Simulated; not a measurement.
Cu$_{3}$Pt: strain energy, fitted

Cu$_{3}$Pt, Pm-3m, a = 3.666 Å. The structure is a COD entry; whether it is the stable form wasn't checked. The program: PBEsol, PAW, 420 eV, Γ-centred 14×14×14 mesh on 4 atoms, Gaussian smearing 0.10 eV; no spin polarisation. Series: uniaxial strain along c, with a, b and atoms relaxed; x is the strain in per cent. y is the free energy over the unstrained cell, V0 = 12.322 Å³/atom.

| x (%) | y (meV/atom) |
| --- | --- |
| -6.0 | 11.85 |
| -4.0 | 5.59 |
| -2.0 | 1.46 |
| 0.0 | 0.00 |
| 2.0 | 1.51 |
| 4.0 | ? |
| 6.0 | 14.72 |

Question: Fit y = c2 x² + c3 x³ to the other rows, turn c2 into a modulus, and predict the missing energy.

Answer: Least squares on the rows shown. y = 0.3696 x² + 0.006573 x³. In eV per unit strain² c2 is 3.696; this is Young's modulus along the axis (E = ½ Y V0 ε²): 2 × 3.696 × 160.2 / (12.322) = 96 GPa. At x = 4.0 the fit asked for gives 6.33 meV/atom. The run gave 6.26 meV/atom, so the fit is 0.07 meV/atom too high, within twice the rms miss on the fitted rows (0.05 meV/atom).

Spin–orbit coupling is left out, which can shift energies with elements as heavy as these.

Wall times with 4 atoms in the input, where recorded: PBEsol single point, 16 s on one thread of Arm Neoverse V1; PBEsol cell relaxation (6 runs), 2.1 to 3.5 min each on one thread of Arm Neoverse V2. Each time covers all that its run computed. The hosts were shared, and the program was a development build.
